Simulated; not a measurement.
Density of states of Ti2C (Fd-3m, a = 8.636 Å, b = 8.636 Å, c = 8.636 Å, α = 90.00°, β = 90.00°, γ = 90.00°), in states per eV and primitive cell, averaged over bins of 0.3 eV. Method: DFT PBE, scalar-relativistic, plane waves, PAW.

Settings: cutoff 420 eV, Γ-centred mesh 8×8×8 on the computed 12-atom cell, Gaussian smearing of 0.10 eV; no spin polarisation.

The cell is relaxed at this level. The states (both spins) are summed by tetrahedra on a 12×12×12 mesh at the self-consistent density. Energies are bin centres; the table starts no lower than −8 eV and ends at 6 eV, or lower where the solved bands end.

It is a metal at this level.

```
E − E_F (eV) total Ti 3d C 2p Ti 4s C 2s
       -5.00   3.43   0.95  1.44   0.79  0.04
       -4.70   6.66   1.88  2.93   1.40  0.07
       -4.40   8.41   2.59  4.09   1.25  0.06
       -4.10   7.10   2.32  3.49   0.95  0.04
       -3.80   4.45   1.70  2.11   0.41  0.07
       -3.50   8.72   2.92  4.64   0.74  0.11
       -3.20   9.96   3.41  5.78   0.34  0.06
       -2.90   9.40   4.09  4.92   0.14  0.03
       -2.60  11.80   5.70  5.83   0.09  0.01
       -2.30  10.08   4.82  5.13   0.02  0.00
       -2.00   0.12   0.02  0.01   0.04  0.03
       -1.70   1.71   0.74  0.15   0.47  0.18
       -1.40   9.03   5.32  0.78   2.22  0.23
       -1.10  10.74   7.71  0.65   1.83  0.09
       -0.80  13.94  10.87  0.55   1.22  0.27
       -0.50   9.34   8.19  0.31   0.36  0.06
       -0.20   7.51   6.87  0.23   0.18  0.02
        0.10   4.02   3.44  0.23   0.17  0.01
        0.40   9.80   9.09  0.17   0.21  0.03
        0.70  13.50  12.49  0.34   0.30  0.03
        1.00  10.72   9.79  0.33   0.19  0.02
        1.30   7.94   7.56  0.18   0.09  0.01
        1.60   9.73   9.34  0.21   0.07  0.02
        1.90  10.31   9.96  0.17   0.07  0.02
        2.20  11.20  10.71  0.27   0.07  0.03
        2.50  16.22  15.08  0.69   0.15  0.09
        2.80  22.93  21.29  1.06   0.22  0.10
        3.10  21.30  19.56  1.00   0.35  0.14
        3.40  10.61   9.49  0.58   0.26  0.09
        3.70   5.00   3.80  0.44   0.10  0.33
        4.00   8.76   5.70  1.71   0.43  0.41
```

The columns after the total are the main Löwdin projections on the occupied valence shells of the potentials; 2 others are left out. The rest of the total lies in those, in shells that are empty in the free atom, which aren't projected, and between the atoms.

Whether Ti2C exists in this form wasn't checked.

Cost: 1 run of about 1.4 core-minutes, on Arm Neoverse V2 (shared hosts).